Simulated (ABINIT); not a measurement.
# NbRu in ABINIT: the effect of functional

Crystal: NbRu.

```xyz
2
Lattice="3.0000 0.0000 0.0000 0.0000 3.0000 0.0000 0.0000 0.0000 3.3800" Properties=species:S:1:pos:R:3 pbc="T T T"
Ru    1.5000    1.5000    1.6900
Nb    0.0000    0.0000    0.0000
```

Alike in all runs:

| Quantity | Value |
| --- | --- |
| Program | ABINIT 10.8.3 (patched build) |
| Task | single point |
| Potentials or basis | JTH PAW PBE v2.0 |
| Cutoff | 517 eV |
| k mesh | 9 × 9 × 8 |
| Occupations | fermi-dirac, width 0.05 eV |
| Spin | no spin polarisation |

```tsv
functional	pressure (GPa)
LDA	-0.2
PBEsol	4.6
RPBE	16.2
BLYP	23.0
AM05	3.2
r2SCAN	?
SCAN	7.2
revPBE	15.2
PW91	12.9
WC	6.2
```

Problem. What does the run with functional r2SCAN give?

Solution. Pressure 9.9 GPa.

Caveats: the PAW data sets were made with another functional, which shifts forces and pressure a little.

Runs at the PBE level aren't shown here.

Timing: 10 timed runs behind this (inputs of 2 atoms) needed 36 s to 2.3 min of wall time each (median 43 s), on one thread of Arm Neoverse V1. For example: LDA single point, 36 s; SCAN single point, 2.3 min. Each time covers all that its run computed. The hosts were shared with other jobs.
